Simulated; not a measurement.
CaMn2P2:

```
Mn Ca P
1.0
     3.79455    0.00000    0.00000
    -1.89728    3.28618    0.00000
     0.00000    0.00000    6.78174
Mn Ca P
2 1 2
Direct
  0.66667 0.33333 0.38335
  0.33333 0.66667 0.61665
  0.00000 0.00000 0.00000
  0.33333 0.66667 0.28199
  0.66667 0.33333 0.71801
```

The cell is a database's computed one.

* Program: an electronic-structure code
* Task: relaxation of cell and atoms
* Functional: BLYP
* Potentials or basis: built-in PAW
* Cutoff: 420 eV (not typed: the program's choice for these potentials)
* k mesh: 8 × 8 × 4
* Occupations: fermi-dirac, width 0.05 eV
* Spin: collinear spin, ferromagnetic start
* Starting moments: [4.0, 4.0, 0.0, 0.0, 0.0] μB

At the start: volume 16.91 Å³/atom.

**Question.** How do energy, volume and symmetry change on relaxing?

**Answer.** It ends after 7 steps and the volume is 17.76 Å³/atom (+5.0 %); space group P-3m1 (No. 164, to 0.05 Å); moment 4.27 μB per cell.

The path:
| step | energy change (eV) | largest force (eV/Å) | volume (Å³) |
| --- | --- | --- | --- |
| 1 | 0.0000 | 0.1879 | 84.57 |
| 2 | -0.0358 | 0.3261 | 87.89 |
| 3 | -0.0531 | 0.0649 | 88.63 |
| 4 | -0.0536 | 0.0067 | 88.79 |
| 5 | -0.0545 | 0.0067 | 88.79 |
| 6 | -0.0545 | 0.0002 | 88.82 |
| 7 | -0.0546 | 0.0002 | 88.82 |

Final structure:
```yaml
crystal:
  lattice:
    - [3.86794, 0.00000, 0.00000]
    - [-1.93397, 3.34973, 0.00000]
    - [0.00000, 0.00000, 6.85490]
  atoms:
    - { symbol: Mn, position: [0.66667, 0.33333, 0.38308] }
    - { symbol: Mn, position: [0.33333, 0.66667, 0.61692] }
    - { symbol: Ca, position: [0.00000, 0.00000, 0.00000] }
    - { symbol: P, position: [0.33333, 0.66667, 0.28116] }
    - { symbol: P, position: [0.66667, 0.33333, 0.71884] }
```

Caveat: the plane-wave basis is chosen anew once the cell has moved, so the energies of steps on either side of that aren't comparable; only a ferromagnetic start was run, and an antiferromagnetic order may lie lower in energy; the PAW data sets come from PBE, with cores solved anew for the run's functional, which leaves a small shift of forces and pressure.

Cost: the BLYP cell relaxation behind this (5 atoms in its input) took 97 s on 2 threads of Intel Xeon at 2.5 GHz (Skylake/Cascade Lake), with a peak memory of 0.54 GiB. Launch command: `dft run input.yaml --threads 2 --pin off --max-ram 5632MiB --backend cpu --events-out ev --progress --plain --runs-dir out`. The host was shared with other jobs. The program was a development build.
